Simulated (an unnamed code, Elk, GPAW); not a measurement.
Equation of state of Ti under LDA

Symmetry: Fm-3m, No. 225, cubic system. The conventional cell has a = 4.060 Å, b = 4.060 Å, c = 4.060 Å, α = 90.00°, β = 90.00°, γ = 90.00°. Around Ti (site symmetry m-3m) lie 12 Ti at 2.87 Å.

This isn't the form of Ti at room conditions, which is hcp.

The cell was scaled at fixed shape and fractions and run with GPAW, the program's PAW data sets (release 1.2.1) made for this functional, cutoff 600 eV; LDA, k mesh 11 × 11 × 11 on the cell of 1 atom, fermi-dirac occupations of 0.05 eV, no spin polarisation, no spin-orbit coupling. Energies are those that the program minimises, any entropy of the smearing included. For a metal such a mesh isn't converged to the digits shown.

```tsv
V (Å³/atom)	energy over the lowest row (meV/atom)
15.7270	2.92
16.0616	0.00
16.3962	2.61
16.7309	?
17.0655	21.90
17.4001	37.83
17.7347	57.30
```

Problem. Fit the third-order Birch-Murnaghan form, give V0, B0 and B′, and predict the energy left open.

Solution. With y = (V0/V)^(2/3), E = E0 + (9 V0 B0/16) [(y - 1)³ B′ + (y - 1)² (6 - 4y)]. Least squares through the rows shown give V0 = 16.0661 Å³/atom, E0 = 0.03 meV, B0 = 124.7 GPa (1 eV/Å³ = 160.218 GPa) and B′ = 3.95, with a largest miss of 0.03 meV. At V = 16.7309 the form with these constants gives 10.04 meV; the run gave 9.96 meV an atom. Other set-ups at this level, from all their volumes (Å³/atom, GPa): Elk, all-electron APW+lo, large basis: V0 15.995, B0 123.7; the unnamed code, all-electron LAPW, scalar-relativistic: V0 15.994, B0 123.5.

Wall times: LDA equation of state in the unnamed code, 18 s on one thread of AMD EPYC 7R13 (Zen 3). Each time covers all that its run computed. The hosts were shared with other jobs. The unnamed code was a development build.
